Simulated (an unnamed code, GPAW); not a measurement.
## A script for HgIBr (GLLB-SC)

These are simulated results from GPAW 26.7.0, not measurements. The cell began as a database structure and was relaxed with r2SCAN+rVV10 in plane waves (unnamed code). It may be hypothetical. All runs are without spin polarisation.

Space group Cmc2_1 (No. 36), orthorhombic; a = 4.553 Å, b = 7.202 Å, c = 13.077 Å in the conventional setting, 35.73 Å³ an atom. Around Hg lie 1 Br at 2.50 Å and 1 I at 2.65 Å; around I lie 1 Hg at 2.65 Å; around Br lie 1 Hg at 2.50 Å.

GLLB-SC is a model potential. Its fundamental gap is the Kohn-Sham gap plus a derivative discontinuity, which the script evaluates at the band edges among the listed k points. Its total energy isn't variational and serves nothing here.

The script, run.py:

```python
import json
from ase import Atoms
from gpaw import GPAW, PW, FermiDirac

atoms = Atoms(['Hg', 'Hg', 'I', 'I', 'Br', 'Br'],
              cell=[[2.27647347, -3.60106218, 0.0], [2.27647347, 3.60106218, 0.0], [0.0, 0.0, 13.07661922]],
              scaled_positions=[[0.842126764, 0.157873236, 0.500594559], [0.157873236, 0.842126764, 0.000594559], [0.88904953, 0.11095047, 0.138623194], [0.11095047, 0.88904953, 0.638623194], [0.584056998, 0.415943002, 0.372781247], [0.415943002, 0.584056998, 0.872781247]],
              pbc=True)
calc = GPAW(mode=PW(400), xc='GLLBSC', kpts={'size': (4, 4, 2), 'gamma': True},
            occupations=FermiDirac(0.02), maxiter=100, legacy_gpaw=True, txt='gpaw.txt')
atoms.calc = calc
res = {'energy': atoms.get_potential_energy(force_consistent=True)}
res['electrons'] = calc.get_number_of_electrons()
res['k'] = calc.get_ibz_k_points().tolist()
res['levels'] = [calc.get_eigenvalues(kpt=i).tolist() for i in range(len(res['k']))]
points = [[0.0, 0.0, 0.0], [0.5, -0.5, 0.0], [0.650091, -0.349909, 0.0], [0.349909, 0.349909, 0.0], [0.0, 0.0, -0.5], [0.349909, 0.349909, -0.5], [0.650091, -0.349909, -0.5], [0.5, -0.5, -0.5], [0.5, 0.0, 0.0], [0.0, 0.0, 0.369792]]
bands = calc.fixed_density(kpts=points, symmetry='off', nbands=round(res['electrons']) // 2 + 6, convergence={'bands': -2}, txt='bands.txt')
res['points'] = [bands.get_eigenvalues(kpt=i).tolist() for i in range(len(points))]
homo, lumo = bands.get_homo_lumo()
potential = calc.hamiltonian.xc.response.calculate_discontinuity_potential(homo, lumo)
res['discontinuity'] = bands.hamiltonian.xc.response.calculate_discontinuity(potential)
json.dump(res, open('results.json', 'w'))
print('free energy (eV):', round(res['energy'], 5))
```

Command: `python run.py`.

The log gpaw.txt, trimmed of paths, versions and times, then the last line on the terminal. An iter line gives the energy in eV and the logarithms of the changes of orbitals (plane waves alone) and density (c: converged):

```
___ ___ ___ _ _ _
 |   |   |_  | | | |

 | | | | | . | | | |

 |__ |  _|___|_____|  26.7.0
 |___|_|

Input parameters:
  kpts: {gamma: True,
         size: (4, 4, 2)}
  maxiter: 100
  mode: {ecut: 400.0,
         name: pw}
  occupations: {fixmagmom: False,
                name: fermi-dirac,
                width: 0.02}
  xc: GLLBSC

System changes: positions, numbers, cell, pbc, initial_charges, initial_magmoms

Initialize ...

species:
  Hg:
    name:    Mercury
    Z:       80.0
    valence: 18
    core:    62
    charge:  0.0  # [|e|]
    compensation charges:
      type: gauss
      rc: 0.41  # [Å]
      lmax: 2
    cutoffs:
      filter: 2.17  # [Å]
      core: 2.06  # [Å]
    projectors
    | kind |    occ | energy [eV] | rcut [Å] |

    |------|--------|-------------|----------|

    |   6s |  2.000 |      -9.684 |    1.307 |

    |   5p |  6.000 |     -69.468 |    1.291 |

    |   6p |  0.000 |      -3.089 |    1.291 |

    |   5d | 10.000 |     -13.011 |    1.302 |

    |    s |        |      17.527 |    1.307 |

    |    d |        |      14.201 |    1.302 |

    Using partial waves for Hg as LCAO basis

  I:
    name:    Iodine
    Z:       53.0
    valence: 7
    core:    46
    charge:  0.0  # [|e|]
    compensation charges:
      type: gauss
      rc: 0.37  # [Å]
      lmax: 2
    cutoffs:
      filter: 2.06  # [Å]
      core: 2.96  # [Å]
    projectors
    | kind |    occ | energy [eV] | rcut [Å] |

    |------|--------|-------------|----------|

    |   5s |  2.000 |     -20.049 |    1.164 |

    |   5p |  5.000 |     -10.166 |    1.164 |

    |    s |        |       7.162 |    1.164 |

    |    p |        |      17.045 |    1.164 |

    |    d |        |       0.000 |    1.164 |

    Using partial waves for I as LCAO basis

  Br:
    name:    Bromine
    Z:       35.0
    valence: 7
    core:    28
    charge:  0.0  # [|e|]
    compensation charges:
      type: gauss
      rc: 0.35  # [Å]
      lmax: 2
    cutoffs:
      filter: 1.98  # [Å]
      core: 2.38  # [Å]
    projectors
    | kind |    occ | energy [eV] | rcut [Å] |

    |------|--------|-------------|----------|

    |   4s |  2.000 |     -23.401 |    1.111 |

    |   4p |  5.000 |     -11.410 |    1.111 |

    |    s |        |       3.810 |    1.111 |

    |    p |        |      15.801 |    1.111 |

    |    d |        |       0.000 |    1.111 |

    Using partial waves for Br as LCAO basis

Reference energy: -1594656.801622  # eV

Spin-paired calculation

Convergence criteria:
 Maximum [total energy] change in last 3 cyles: 0.0005 eV / valence electron
 Maximum integral of absolute [dens]ity change: 0.0001 electrons / valence electron
 Maximum integral of absolute [eigenst]ate change: 4e-08 eV^2 / valence electron
 Maximum number of scf [iter]ations: 100
 (Square brackets indicate name in SCF output, whereas a 'c' in
 the SCF output indicates the quantity has converged.)

Symmetries present (total): 2

  ( 1  0  0)  ( 0 -1  0)
  ( 0  1  0)  (-1  0  0)
  ( 0  0  1)  ( 0  0  1)

32 k-points: 4 x 4 x 2 Monkhorst-Pack grid + [1/8,1/8,1/4]
14 k-points in the irreducible part of the Brillouin zone
       k-points in crystal coordinates                weights
[... 1 lines left out ...]
   1:     0.00000000    0.00000000    0.50000000          1/32
   2:     0.25000000   -0.25000000    0.00000000          2/32
   3:     0.25000000   -0.25000000    0.50000000          2/32
   4:     0.25000000    0.00000000    0.00000000          4/32
   5:     0.25000000    0.00000000    0.50000000          4/32
   6:     0.25000000    0.25000000    0.00000000          2/32
   7:     0.25000000    0.25000000    0.50000000          2/32
   8:     0.50000000    0.00000000    0.00000000          2/32
   9:     0.50000000    0.00000000    0.50000000          2/32
          ...
  13:     0.50000000    0.50000000    0.50000000          1/32

Wave functions: Plane wave expansion
  Cutoff energy: 400.000 eV
  Number of coefficients (min, max): 3876, 3924
  Pulay-stress correction: 0.000000 eV/Ang^3 (de/decut=0.000000)
  Using FFTW library
  ScaLapack parameters: grid=1x1, blocksize=None
  Wavefunction extrapolation:
    Improved wavefunction reuse through dual PAW basis

Occupation numbers: Fermi-Dirac:
  width: 0.0200  # eV

Eigensolver
   Davidson(niter=2)

Densities:
  Coarse grid: 20*20*63 grid
  Fine grid: 40*40*126 grid
  Total Charge: 0.000000

Density mixing:
  Method: separate
  Backend: msr1
  Linear mixing parameter: 0.05
  old densities: 10
  Width of damping distribution: 1.1
  Damping of long wavelength oscillations: 20

Hamiltonian:
  XC and Coulomb potentials evaluated on a 40*40*126 grid
  Using the GLLBSC Exchange-Correlation functional
  External potential:
    NoExternalPotential

XC parameters: GLLBSC functional being used consists of
  -----------------------------------------------------------------------
  | Weight | Module     | Description                                   |

  -----------------------------------------------------------------------
  |  1.000 | SCREENING  | GGA_X_PBE_SOL with 2 nearest neighbor stencil |

  |  1.000 | RESPONSE   | eps=0.0500 eV                                 |

  |  1.000 | XC         | GGA_C_PBE_SOL with 2 nearest neighbor stencil |

  -----------------------------------------------------------------------

Total number of cores used: 1

Number of atoms: 6
Number of atomic orbitals: 40
Number of bands in calculation: 40
Number of valence electrons: 64
Bands to converge: occupied

... initialized

Initializing position-dependent things.

Density initialized from atomic densities
Creating initial wave functions:
  40 bands from LCAO basis set
Positions:
   0 Hg     2.276473   -2.464040    6.546084    ( 0.0000,  0.0000,  0.0000)
   1 Hg     2.276473    2.464040    0.007775    ( 0.0000,  0.0000,  0.0000)
   2 I      2.276473   -2.801983    1.812723    ( 0.0000,  0.0000,  0.0000)
   3 I      2.276473    2.801983    8.351032    ( 0.0000,  0.0000,  0.0000)
   4 Br     2.276473   -0.605389    4.874718    ( 0.0000,  0.0000,  0.0000)
   5 Br     2.276473    0.605389   11.413028    ( 0.0000,  0.0000,  0.0000)

Unit cell:
           periodic     x           y           z      points  spacing
  1. axis:    yes    2.276473   -3.601062    0.000000    20     0.1924
  2. axis:    yes    2.276473    3.601062    0.000000    20     0.1924
  3. axis:    yes    0.000000    0.000000   13.076619    63     0.2076

  Lengths:   4.260279   4.260279  13.076619
  Angles:   90.000000  90.000000 115.400535

Effective grid spacing dv^(1/3) = 0.2041

iter:   1   -13.299730
iter:   2   -13.581364   -0.79  -1.28
iter:   3   -13.374617   -0.87  -1.22
iter:   4   -13.207490   -1.54  -1.18
iter:   5   -11.701812   -1.77  -1.05
iter:   6   -11.869618   -2.14  -1.33
iter:   7   -11.226262   -1.57  -1.18
iter:   8   -11.329899   -2.66  -1.92
iter:   9   -11.374608   -3.28  -2.21
iter:  10   -11.511541   -3.18  -2.15
iter:  11   -11.509538   -4.04  -3.06
iter:  12   -11.516648c  -4.62  -3.00
iter:  13   -11.519420c  -4.90  -3.29
iter:  14   -11.516044c  -5.06  -3.57
iter:  15   -11.515536c  -5.30  -3.67
iter:  16   -11.514784c  -5.59  -3.93
iter:  17   -11.514546c  -5.82  -4.01c
iter:  18   -11.514622c  -6.16  -4.28c
iter:  19   -11.514560c  -6.65  -4.32c
iter:  20   -11.514359c  -6.94  -4.41c
iter:  21   -11.514039c  -6.63  -4.45c
iter:  22   -11.514336c  -6.73  -4.37c
iter:  23   -11.513955c  -6.89  -4.67c
iter:  24   -11.514277c  -7.11  -4.59c
iter:  25   -11.514293c  -7.68c -5.00c

Converged after 25 iterations.

Energy contributions relative to reference atoms: (reference = -1594656.801622)

Kinetic:       +255.884196
Potential:     -235.364792
External:        +0.000000
XC:             -28.423702
Entropy (-ST):   -0.000000
Local:           -3.609995
SIC:             +0.000000
--------------------------
Free energy:    -11.514293
Extrapolated:   -11.514293

GLLBSC response reference energy: 0.22521 eV (from HOMO)

Showing only first 2 kpts
 Kpt  Band  Eigenvalues  Occupancy
  0    30      0.18358    2.00000
  0    31      0.20699    2.00000
  0    32      2.55224    0.00000
  0    33      3.64193    0.00000

  1    30      0.22382    2.00000
  1    31      0.22500    2.00000
  1    32      3.10317    0.00000
  1    33      3.10320    0.00000

Fermi level: 1.91691

Gap: 2.327 eV
Transition (v -> c):
  (s=0, k=1, n=31, [0.00, 0.00, 0.50]) -> (s=0, k=0, n=32, [0.00, 0.00, 0.00])
Direct/indirect transitions are different
Direct gap: 2.345 eV
Transition at: (s=0, k=0, n=31, [0.00, 0.00, 0.00])

free energy (eV): -11.51429
```

The gap in the log is over the mesh alone; results.json adds the listed points. GLLB-SC gives a gap of 3.30 eV (2.322 eV Kohn-Sham over the listed points plus 0.980 eV discontinuity). On the same cell, plane-wave PBE (unnamed code, 6×6×2 k points and the special points) gives a gap of 1.99 eV and r2SCAN a gap of 2.38 eV; on shared hosts these took about 38 and 77 core-seconds on the 6-atom cell. Spin-orbit coupling, left out in all these runs, can cut or reorder the gap by tenths of an eV, up to about 1 eV with Pb or Bi.

Spin-orbit coupling is left out; in compounds of Pb, Bi, Tl or Hg it can lower a gap by up to about 1 eV, split its edges or invert the bands.
